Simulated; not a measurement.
Equation of state of SnP

```yaml
crystal:
  lattice:
    - [0.00000, 2.77934, 2.77934]
    - [2.77934, 0.00000, 2.77934]
    - [2.77934, 2.77934, 0.00000]
  atoms:
    - { symbol: Sn, position: [0.50000, 0.50000, 0.50000] }
    - { symbol: P, position: [0.00000, 0.00000, 0.00000] }
```

Structure from Materials Project entry mp-475 (possibly hypothetical), not relaxed further.

Spin–orbit coupling is left out, though it moves levels of the heavy atoms by tenths of an eV or more.

Levels of theory: DFT, PBEsol, all-electron LAPW, scalar-relativistic; DFT, PBEsol, PAW with the program's default frozen-core files, scalar-relativistic.

For LAPW: a Γ-centred 10×10×10 k mesh, Fermi–Dirac smearing of 0.05 eV, basis error target 0.5 meV/atom, no spin polarisation. PAW takes a cutoff of 420 eV at this cell (files made with PBE, cores remade for this functional). The runs share mesh, smearing and spin set-up. Plane-wave (PAW) pressures include the program's estimate of the Pulay term.

The cell above is scaled evenly, with fractional coordinates and shape held.

```
V/V(cell)  V (Å³/atom)  P, LAPW (GPa)  P, PAW (GPa)  free energy over the lowest listed, PAW (meV/atom)
   0.9405       20.192           3.57          3.57                                                 8.3
   0.9700       20.825           0.69          0.69                                                 0.0
   1.0000       21.470          -1.80         -1.80                                                 2.4
   1.0300       22.114              ?             ?                                                   ?
   1.0600       22.758          -5.64         -5.65                                                33.2
```

Question: Fill in the row V/V(cell) = 1.0300.

Answer: P, LAPW (GPa) = -3.89, P, PAW (GPa) = -3.89, free energy over the lowest listed, PAW (meV/atom) = 13.9.

Question: What do Birch–Murnaghan fits to the pressures give?

Answer: LAPW: V0 = 20.99 Å³/atom, B0 = 84 GPa, B0′ = 4.6; PAW: V0 = 20.99 Å³/atom, B0 = 84 GPa, B0′ = 4.6.

PAW's V0 lies 0.00 % from the all-electron value and its B0 0.1 %. Symmetry fixes shape and coordinates here, so this is the relaxed modulus.

Timing: 10 timed runs behind this (inputs of 2 atoms) took 2.8 to 15 s of wall time each (median 7.2 s), on one thread of AMD EPYC 7R43 (Zen 3). Launch command: `dft run input.yaml --threads 1 --pin off --max-ram 2048MiB --backend cpu --events-out ev --progress --plain --runs-dir out`. The hosts were shared, so the times are rough. The program was a development build.
